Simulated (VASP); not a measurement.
# WS2 (R3m) in VASP: notebook, part 2 of 2

VASP 6.6.1. Earlier steps stand in the parts before.

## Step 3: Relaxation of cell and atoms, PBEsol+D3(BJ)

This run uses another cell than the first one, of 16.96 Å³/atom, 0.956 times its volume.

File INCAR:

```
PREC     = Accurate       # precision mode
ENCUT    = 520            # plane-wave cutoff, eV
EDIFF    = 1E-7           # SCF threshold, eV
ISMEAR   = 0              # smearing method
SIGMA    = 0.02           # smearing width, eV
LREAL    = False          # projectors in reciprocal space
LASPH    = True           # aspherical terms in the spheres
NELM     = 100            # most SCF steps
ALGO     = Normal         # electronic algorithm
ISIF     = 3              # what is computed and relaxed
LWAVE    = False          # write WAVECAR
LCHARG   = False          # write CHGCAR
GGA      = PS             # functional
IVDW     = 12             # dispersion correction
IBRION   = 2              # ionic algorithm
NSW      = 80             # ionic steps
EDIFFG   = -0.002         # ionic threshold
```

File KPOINTS:

```
regular mesh
0
Gamma
  3 3 3
```

File POSCAR:

```
WS2                                     
1.0
    1.5674268354      0.9049543102      5.9785509985
   -1.5674268354      0.9049543102      5.9785509985
    0.0000000000     -1.8099086107      5.9785509986
  W               S             
     1     2
Direct
     0.0006515663212716    0.0006515663212716    0.0006515663213808
     0.2473270784420412    0.2473270784420412    0.2473270784420581
     0.4207213552366811    0.4207213552366811    0.4207213552365551
```

Potentials or basis: VASP PAW PBE potentials, release 64 (W_sv, S).

Run with:

```
cat potpaw_PBE.64/W_sv/POTCAR potpaw_PBE.64/S/POTCAR > POTCAR
mpirun -np 4 vasp_std > vasp.out
```

OUTCAR:

```text
PREC = Accurate
   ENCUT = 520
   EDIFF = 1E-7
   ISMEAR = 0
   LREAL = False
   LASPH = True
   NELM = 100
   ISIF = 3
   GGA = PS
   IVDW = 12
   IBRION = 2
   NSW = 80
   EDIFFG = -0.002
 IVDW          = 12

 ion  position               nearest neighbor table
   1  0.001  0.001  0.001-   2 2.39   2 2.39   2 2.39   3 2.39   3 2.39   3 2.39
   2  0.247  0.247  0.247-   1 2.39   1 2.39   1 2.39
   3  0.421  0.421  0.421-   1 2.39   1 2.39   1 2.39

  LATTYP: Found a trigonal (rhomboedric) cell.
 ALAT       =     6.2465063219
 COS(alpha) =     0.8740697154

  Lattice vectors:

 A1 = (   1.5674268354,   0.9049543102,   5.9785509985)
 A2 = (  -1.5674268354,   0.9049543102,   5.9785509985)
 A3 = (   0.0000000000,  -1.8099086107,   5.9785509986)

Analysis of symmetry for initial positions (statically):
=====================================================================
 Subroutine PRICEL returns:
 Original cell was already a primitive cell.

 Routine SETGRP: Setting up the symmetry group for a
 trigonal (rhombohedral) supercell.

[... 148 lines left out ...]
  free energy    TOTEN  =       -25.17248522 eV

  energy without entropy =      -25.17248522  energy(sigma->0) =      -25.17248522

 E-fermi :   8.2318     XC(G=0): -11.3926

 val. band max:        7.9635693443   @ k =   0.3333   0.3333   0.3333
 cond. band min:       9.2890191985   @ k =  -0.3333   0.3333   0.0000
 fundamental gap:      1.3254498542
 Fermi energy:         8.2317930047

 k-point     1 :       0.0000    0.0000    0.0000
  band No.  band energies     occupation
      1     -66.4553      2.00000
      2     -30.8165      2.00000
      3     -30.5292      2.00000
      4     -30.5292      2.00000
      5      -7.8879      2.00000
      6      -5.6979      2.00000
[... 127 lines left out ...]
     19      15.5325      0.00000
     20      16.9885      0.00000

------------------------ aborting loop because EDIFF is reached ----------------------------------------

 Edisp (eV)   -1.21075

 E8    (eV) :    -0.7852

  FORCE on cell =-STRESS in cart. coord.  units (eV):
  Direction    XX          YY          ZZ          XY          YZ          ZX
  --------------------------------------------------------------------------------------
  -------------------------------------------------------------------------------------
  Total       0.00215     0.00215    -0.00129     0.00000    -0.00000     0.00000
  in kB       0.06773     0.06773    -0.04069     0.00000    -0.00000     0.00000
  external pressure =        0.03 kB  Pullay stress =        0.00 kB

 VOLUME and BASIS-vectors are now :
 -----------------------------------------------------------------------------
  energy-cutoff  :      520.00
  volume of cell :       50.88
      direct lattice vectors                 reciprocal lattice vectors
     1.567426835  0.904954310  5.978550999     0.318994156  0.184171361  0.055754870
    -1.567426835  0.904954310  5.978550999    -0.318994156  0.184171361  0.055754870
     0.000000000 -1.809908611  5.978550999     0.000000000 -0.368342723  0.055754870

 POSITION                                       TOTAL-FORCE (eV/Angst)
 -----------------------------------------------------------------------------------
      0.00000      0.00000      0.01169         0.000000      0.000000      0.000134
      0.00000      0.00000      4.43597         0.000000      0.000000      0.000211
      0.00000      0.00000      7.54591         0.000000     -0.000000     -0.000345
 -----------------------------------------------------------------------------------
    total drift:                                0.000000      0.000000     -0.000087

  FREE ENERGIE OF THE ION-ELECTRON SYSTEM (eV)
  ---------------------------------------------------
  free  energy   TOTEN  =       -26.3832369267 eV

  energy  without entropy=      -26.3832369267  energy(sigma->0) =      -26.38323693

 reached required accuracy - stopping structural energy minimisation
```

It took 18 s on 4 MPI ranks of Intel Xeon Platinum 8259CL at 2.50GHz (Skylake/Cascade Lake), shared host; peak memory 0.17 GiB.

Results:

```yaml
Free_energy: -26.3832 eV
Pressure_after_relaxing: 0.0 GPa
Band_gap_on_the_k_mesh: 1.33 eV, indirect (least direct gap 1.93 eV)
Dispersion_energy_per_atom: -0.404 eV
```

Final structure:
```
CELL_PARAMETERS angstrom
1.56743 0.90495 5.97855
-1.56743 0.90495 5.97855
0.00000 -1.80991 5.97855
ATOMIC_POSITIONS crystal
W 0.00065 0.00065 0.00065
S 0.24733 0.24733 0.24733
S 0.42072 0.42072 0.42072
```

Levels at points of the mesh, in eV from the valence-band top:
| k point | band 9 | band 10 | band 11 | band 12 | band 13 | band 14 | band 15 | band 16 | band 17 | band 18 |
| --- | --- | --- | --- | --- | --- | --- | --- | --- | --- | --- |
| (0.00, 0.00, 0.00) | -3.53 | -2.30 | -2.30 | -1.33 | -1.28 | 2.27 | 2.27 | 2.67 | 2.67 | 4.84 |

Caveat: the k mesh is coarse (spacing up to 0.78 Å⁻¹), so the values aren't converged; the relaxation stopped at its first step, so nothing moved; the PAW data sets were made with another functional, which shifts forces and pressure a little; spin-orbit coupling is left out, which moves the levels of the heavy elements; an odd mesh through Γ misses points on the zone boundary, where band edges often lie.

## Step 4: Vibrations by finite differences, PBEsol+D3(BJ)

This run uses another cell than the first one, of 16.96 Å³/atom, 0.956 times its volume.

File INCAR:

```
SYSTEM = WS2
PREC = Accurate
ENCUT = 520
EDIFF = 1E-8
ISMEAR = 0
SIGMA = 0.02
LREAL = .FALSE.
LASPH = .TRUE.
NELM = 100
ALGO = Normal
ISIF = 2
LWAVE = .FALSE.
LCHARG = .FALSE.
GGA = PS
IVDW = 12
IBRION = 6
NFREE = 2
POTIM = 0.015
NSW = 1
```

File KPOINTS:

```
regular mesh
0
G
  3 3 3
  0 0 0
```

File POSCAR:

```
WS2                                     
1.0
    1.5674268354      0.9049543102      5.9785509985
   -1.5674268354      0.9049543102      5.9785509985
    0.0000000000     -1.8099086107      5.9785509986
  W               S             
     1     2
Direct
     0.0006515663212738    0.0006515663212738    0.0006515663213804
     0.2473270784420407    0.2473270784420407    0.2473270784420549
     0.4207213552366795    0.4207213552366795    0.4207213552365516
```

Run with:

```
cat potpaw_PBE.64/W_sv/POTCAR potpaw_PBE.64/S/POTCAR > POTCAR
mpirun -np 4 vasp_std > vasp.out
```

It took 2.2 min on 4 MPI ranks of Intel Xeon Platinum 8259CL at 2.50GHz (Skylake/Cascade Lake), shared host; peak memory 0.18 GiB.

It converged, with:

```yaml
Highest_phonon_frequency_at_Γ_LO-TO_splitting_left_out: 443 cm⁻¹
Dispersion_energy_per_atom: -0.404 eV
```

Phonon frequencies in cm⁻¹ (negative: imaginary):
```
              q point                    frequencies
(0.000, 0.000, 0.000)  0 0 0 312 312 381 381 432 443
```

Caveat: the k mesh is coarse (spacing up to 0.78 Å⁻¹), so the values aren't converged; the PAW data sets were made with another functional, which shifts forces and pressure a little. Spin-orbit coupling is left out, which matters for the levels of W.
